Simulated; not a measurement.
## Mo$_{2}$N (R-3m), clamped-ion strain scan

The calculation used DFT r2SCAN, scalar-relativistic, plane waves, PAW. The runs took a 500 eV cutoff, a Γ-centred 18×18×18 mesh and Gaussian smearing (0.15 eV). No spin polarisation. Energies are free energies at this smearing, counted from the undisturbed cell; pressure is positive in compression.

Zero of the scan (relaxed at this level; it needn't be the usual structure):

```
CELL_PARAMETERS angstrom
1.44029 0.83155 4.99083
-1.44029 0.83155 4.99083
0.00000 -1.66310 4.99083
ATOMIC_POSITIONS crystal
Mo 0.24283 0.24283 0.24283
Mo 0.75717 0.75717 0.75717
N 0.00000 0.00000 0.00000
```

The cell is strained by ε times the Voigt pattern (1, 1, 0, 0, 0, 0) (xx, yy, zz, yz, xz, xy; engineering shear) with fractional coordinates fixed. The cell is metallic on the mesh throughout.

```tsv
ε	ΔE (meV/atom)	stress summed along the pattern (GPa, tension positive)	pressure (GPa)
-0.1000	735.8	-247.28	109.6
-0.0500	161.2	-97.09	42.3
0.0000	0.0	-0.03	0.0
0.0250	32.4	32.66	-14.4
0.0750	251.8	74.71	-33.7
0.1000	417.2	87.51	-39.8
```

Timing: 6 of the runs behind this (r2SCAN single point; inputs of 3 atoms) needed 41 to 54 s of wall time each (median 46 s), on one thread of Intel Xeon Platinum 8488C (Sapphire Rapids). The hosts were shared, so the times are rough. The program was a development build.
